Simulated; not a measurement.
# Compressing TaNi₂: a fit and a missing row

TaNi₂, I4/mmm, a = 3.175 Å, c = 7.898 Å. The structure is a COD entry; whether it is the stable form wasn't checked. The program: PBE, PAW, 420 eV, Γ-centred 18×18×18 mesh on 3 atoms, Gaussian smearing 0.10 eV; no spin polarisation. Shape and atoms are relaxed at each volume; pressure is positive in compression.

```tsv
V (Å³/atom)	P (GPa)
11.677	36.30
12.075	?
12.473	15.17
12.871	6.96
13.269	0.00
13.667	-5.89
14.065	-10.86
14.596	-16.29
```

Problem. Take V0 = 13.269 Å³/atom, fit the third-order Birch–Murnaghan form to the other rows, and predict the missing pressure.

Solution. With the Eulerian strain f = ½[(V0/V)^(2/3) − 1] and y = P/[3f(1 + 2f)^(5/2)], the form is the line y = B0 + 1.5 B0 (B0′ − 4) f. Rows (f, y): 0.04447, 219.9; 0.02105, 216.7; 0.01026, 214.9; -0.00975, 211.5; -0.01905, 209.4; -0.03078, 206.8. Means f = 0.002700, y = 213.20; Σ(Δf)² = 0.003888, ΣΔfΔy = 0.6750; the slope is their ratio. y = 212.7 + 173.6 f GPa, so B0 = 212.7 GPa and B0′ = 4 + 2 × (173.6)/(3 × 212.7) = 4.54. At V = 12.075, f = 0.03244, y = 218.33 and P = 24.86 GPa. The run gave 24.86 GPa, the same to the digits shown.

Spin–orbit coupling is left out, which can shift energies with elements as heavy as these.

Cost: 8 runs of about 6.6 core-minutes in all, on AMD EPYC 9R45 (Zen 5) (shared hosts).